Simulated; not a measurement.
**SbAs under changes of volume**

One of the cells (26.599 Å³/atom); the others are scaled copies at fixed shape and fractional positions:

```
Sb As
1.0
     2.03271    1.17359    3.71659
    -2.03271    1.17359    3.71659
     0.00000   -2.34718    3.71659
Sb As
1 1
Direct
  0.77090 0.77090 0.77090
  0.22910 0.22910 0.22910
```

The cell is a database's computed one.

* Program: an electronic-structure code
* Functional: r2SCAN
* Potentials or basis: built-in PAW
* Cutoff: 500 eV (not typed: the program's choice for these potentials)
* k mesh: 8 × 8 × 8
* Occupations: fermi-dirac, width 0.05 eV
* Spin: no spin polarisation

```csv
volume (Å³/atom),energy over the lowest point (meV/atom),pressure (GPa),largest force (eV/Å)
25.003,19.43,4.3,0.346
25.535,7.97,2.6,0.198
26.067,1.66,1.2,0.062
26.599,0.00,-0.2,0.063
27.131,2.53,-1.4,0.179
27.663,?,?,?
28.194,18.52,-3.4,0.388
```

What does the run at 27.663 Å³/atom give?

Energy over the lowest point 8.83 meV/atom; pressure -2.4 GPa; largest force 0.287 eV/Å.

Worked out: A Birch-Murnaghan fit of order 3 (a polynomial in V^(-2/3)) to the other rows has its minimum at 26.54 Å³/atom with B0 = V·E''(V) = 64 GPa and B' = 4.2 at fixed shape and positions, which overstates the stiffness. It gives 8.83 meV/atom at 27.663 Å³/atom, against the run's 8.83, and -dE/dV = -2.4 GPa, against -2.4.

Energies are extrapolated to zero smearing.

Caveats: the PAW data sets come from PBE, with cores solved anew for the run's functional, which leaves a small shift of forces and pressure.

Run times: 7 timed runs behind this (r2SCAN single point; inputs of 2 atoms) took 12 to 18 s of wall time each (median 16 s), on 2 threads of Intel Xeon at 2.5 GHz (Skylake/Cascade Lake). Launch command: `dft run input.yaml --threads 2 --pin off --max-ram 5632MiB --backend cpu --events-out ev --progress --plain --runs-dir out`. The hosts were shared with other jobs. The program was a development build.
